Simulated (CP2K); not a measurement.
Runs of CP2K 2026.2 on O. The structure is orthorhombic, space group Fmmm (No. 69). Conventional cell: a = 3.004 Å, b = 3.780 Å, c = 7.798 Å, α = 90.00°, β = 90.00°, γ = 90.00°. O (site symmetry mm2) has 1 O at 1.23 Å as nearest neighbours. 

```csv
potentials or basis,cell,smearing,quickstep method,EPS_DEFAULT,MIXING ALPHA,NGRIDS,basis sets,gap on the mesh (eV),pressure (GPa),largest force (eV/Å)
POTENTIAL_UZH O GTH-PBE-q6; TZVP-MOLOPT-PBE-GTH basis,as given,fermi-dirac 0.05 eV,GPW,1.0E-9,0.4,5,O TZVP-MOLOPT-PBE-GTH-q6,none,1.2,0.12
POTENTIAL_UZH O GTH-PBE-q6; DZVP-MOLOPT-PBE-GTH basis,as given,fermi-dirac 0.05 eV,GPW,1.0E-9,0.4,5,O DZVP-MOLOPT-PBE-GTH-q6,none,(b),0.12
GTH_POTENTIALS O GTH-PBE-q6; SZV-MOLOPT-SR-GTH basis,as given,fermi-dirac 0.05 eV,GPW,1.0E-9,0.4,5,O SZV-MOLOPT-SR-GTH-q6,none,43.9,15.24
POTENTIAL_UZH O GTH-PBE-q6; ccGRB-D basis,as given,fermi-dirac 0.05 eV,GPW,1.0E-9,0.4,5,O ccGRB-D-q6,none,4.1,0.66
GTH_POTENTIALS O GTH-PBE-q6; DZVP-MOLOPT-SR-GTH basis,as given,fermi-dirac 0.05 eV,GPW,1.0E-9,0.4,5,O DZVP-MOLOPT-SR-GTH-q6,none,0.3,0.47
POTENTIAL_UZH O GTH-PBE-q6; TZV2P-MOLOPT-PBE-GTH basis,as given,fermi-dirac 0.05 eV,GPW,1.0E-9,0.4,5,O TZV2P-MOLOPT-PBE-GTH-q6,none,(a),0.40
POTENTIAL_UZH O GTH-PBE-q6; TZVP-MOLOPT-PBE-GTH basis,the cell as VASP's run set it,gaussian 0.02 eV,GPW,1.0E-10,0.4,4,O TZVP-MOLOPT-PBE-GTH-q6,none,1.2,(c)
all electrons (GAPW); pob-TZVP-rev2 basis,as given,fermi-dirac 0.05 eV,GAPW,1.0E-9,0.2,5,O pob-TZVP-rev2,none,5.5,1.69
```

Alike in all rows: task single point; level PBE; no spin polarisation; k mesh 12 × 12 × 12.

Q: Fill in the values left out.

A: (a) 0.2; (b) 2.0; (c) 0.13.

Caveats: spin is off for a triplet molecule; the basis of atomic orbitals isn't converged, which shifts pressures, moduli and gaps; forces of over 1 eV/Å show positions far from the minimum, so gaps and moduli don't describe the material at rest (some runs); a minimal basis gives rough bond lengths, pressures and levels (some runs); the pressure on the cell as given is tens of GPa (some runs).

A gap of «none» marks a metal or a gap under the smearing width.

The runs don't all hold the same shells in valence.

Timing: 8 timed runs behind this (PBE single point; inputs of 2 atoms) took 10 to 59 s of wall time each (median 17 s), on one thread of AMD EPYC 9R45 (Zen 5) or Arm Neoverse V2. Launch command: `OMP_NUM_THREADS=1 cp2k.psmp -i o_scf.inp -o o_scf.out`. The hosts were shared with other jobs, which can slow a run.
